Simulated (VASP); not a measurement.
**DyAs under changes of volume**

One of the cells (24.620 Å³/atom); the others are scaled copies at fixed shape and fractional positions:

```
CELL_PARAMETERS angstrom
0.00000 2.90914 2.90914
2.90914 0.00000 2.90914
2.90914 2.90914 0.00000
ATOMIC_POSITIONS crystal
Dy 0.00000 0.00000 0.00000
As 0.50000 0.50000 0.50000
```

- Program: VASP 6.6.1
- Functional: PBE
- Potentials or basis: VASP PAW PBE potentials, release 64 (Dy, As)
- Cutoff: 520 eV
- k mesh: 8 × 8 × 8
- Occupations: fermi-dirac, width 0.05 eV
- Spin: collinear spin, ferromagnetic start
- Starting moments: [5.0, 0.0] μB

```tsv
volume (Å³/atom)	energy over the lowest point (meV/atom)	pressure (GPa)	moment (μB per cell)
22.689	70.90	8.0	4.92
23.172	49.77	6.1	4.91
23.655	?	?	?
24.620	16.69	1.4	4.89
25.103	0.00	0.1	4.83
25.586	1.64	-1.1	4.82
```

**Question.** What does the run at 23.655 Å³/atom give?

**Answer.** Energy over the lowest point 19.08 meV/atom; pressure 4.4 GPa; moment 4.85 μB per cell.

The energies don't lie on one smooth curve, so no fit is given. The run at 23.655 Å³/atom lies farthest off, from a change of basis, grid or state.

Energies are extrapolated to zero smearing.

Caveats: the magnetic or orbital state may not be the lowest; without U or exact exchange the f levels are misplaced, which can close gaps and shift moments and volumes.

Time and hardware: 6 timed runs behind this (PBE equation of state; inputs of 2 atoms) needed 2.5 to 3.9 min of wall time each (median 3.6 min), on one MPI rank of Intel Xeon Platinum 8488C (Sapphire Rapids). Launch command: `mpirun -np 1 vasp_std > vasp.out`. The hosts were shared with other jobs, which can slow a run.
